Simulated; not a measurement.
**Sensitivity of the gradients in KCaF3 to the input**

This input was run with an electronic-structure code:

```yaml
crystal:
  lattice:
    - [6.22062595, 0.0, 0.0]
    - [0.0, 8.71579992, 0.0]
    - [0.0, 0.0, 6.12777352]
  atoms:
    - { symbol: K, position: [0.03968915, 0.25, 0.49118768] }
    - { symbol: K, position: [0.46031085, 0.75, 0.99118768] }
    - { symbol: K, position: [0.53968915, 0.25, 0.00881232] }
    - { symbol: K, position: [0.96031085, 0.75, 0.50881232] }
    - { symbol: Ca, position: [0.0, 0.0, 0.0] }
    - { symbol: Ca, position: [0.5, 0.0, 0.5] }
    - { symbol: Ca, position: [0.5, 0.5, 0.5] }
    - { symbol: Ca, position: [0.0, 0.5, 0.0] }
    - { symbol: F, position: [0.29194532, 0.45700143, 0.20674961] }
    - { symbol: F, position: [0.20805468, 0.54299857, 0.70674961] }
    - { symbol: F, position: [0.79194532, 0.04299857, 0.29325039] }
    - { symbol: F, position: [0.70805468, 0.95700143, 0.79325039] }
    - { symbol: F, position: [0.70805468, 0.54299857, 0.79325039] }
    - { symbol: F, position: [0.79194532, 0.45700143, 0.29325039] }
    - { symbol: F, position: [0.20805468, 0.95700143, 0.70674961] }
    - { symbol: F, position: [0.29194532, 0.04299857, 0.20674961] }
    - { symbol: F, position: [0.971462, 0.25, 0.91834125] }
    - { symbol: F, position: [0.528538, 0.75, 0.41834125] }
    - { symbol: F, position: [0.471462, 0.25, 0.58165875] }
    - { symbol: F, position: [0.028538, 0.75, 0.08165875] }
kpoints:
  mp_grid: { grid: [4, 3, 4] }
scf:
  occupations: { method: methfessel_paxton, width: 0.15 }
hamiltonian:
  xc: pbesol
  pseudopotentials: { kind: paw }
output:
  forces: true
  stress: true
  populations: true
  efg:
    quadrupole_moments_barn: { K: 0.0603, Ca: -0.0408 }
    contact_densities: true
  write_density: true
  write_potential: true
  elf: true
  volumetric_format: npy
```

```sh
dft run input.yaml --threads 1 --pin off --max-ram 2560MiB --backend cpu --events-out ev --progress --plain --runs-dir out
```

It converged. Of its output the block on the nuclei alone is shown, without the SCF iterations, energies, forces and stress (one atom of each set):

```
--- PAW observables at the nuclei: V_zz in 10²¹ V/m², potentials from the cell's mean, atoms counted from 1 ---
  atom   1  K  V_zz =    -1.105242   η = 0.3393   by run symmetry: allowed   C_q = -1.6115 MHz
            electrostatic potential = -2064.362648 V   contact ρ = 34664.992959 e/Å³
  atom   5  Ca V_zz =    +0.406922   η = 0.4317   by run symmetry: allowed   C_q = -0.4014 MHz
            electrostatic potential = -2212.797420 V   contact ρ = 41137.626963 e/Å³
  atom   9  F  V_zz =    +1.186467   η = 0.4263   by run symmetry: allowed
            electrostatic potential = -735.899689 V   contact ρ = 3108.880305 e/Å³
  atom  17  F  V_zz =    +1.237000   η = 0.1541   by run symmetry: allowed
            electrostatic potential = -735.889765 V   contact ρ = 3108.857973 e/Å³
```

(1) Can these gradients be trusted, and how do they compare with a run on standard settings?

Results:

(1) Yes, as results of these settings. Against the standard input the change is `hamiltonian.xc`: pbe → pbesol; `scf.occupations.method`: fermi_dirac → methfessel_paxton; `scf.occupations.width`: 0.02 → 0.15. A site carries the number of its first atom; V_zz in 10²¹ V/m².

```tsv
site	V_zz standard	η standard	V_zz here	η here
K	-1.17	0.35	-1.11	0.34
Ca	0.42	0.44	0.41	0.43
F9	1.11	0.46	1.19	0.43
F17	1.16	0.09	1.24	0.15
```

The largest change of V_zz is on F17, from 1.16 to 1.24. In per cent, |V_zz| changes by -6 on K, +7 on F (all sites that start above 0.5). SCF iterations: 6 and 7.

Time and hardware: of two timed runs behind this (inputs of 20 atoms), the shorter needed 47 s of wall time and the longer 59 s, on one thread of Arm Neoverse V2. The hosts were shared, and the program was a development build.
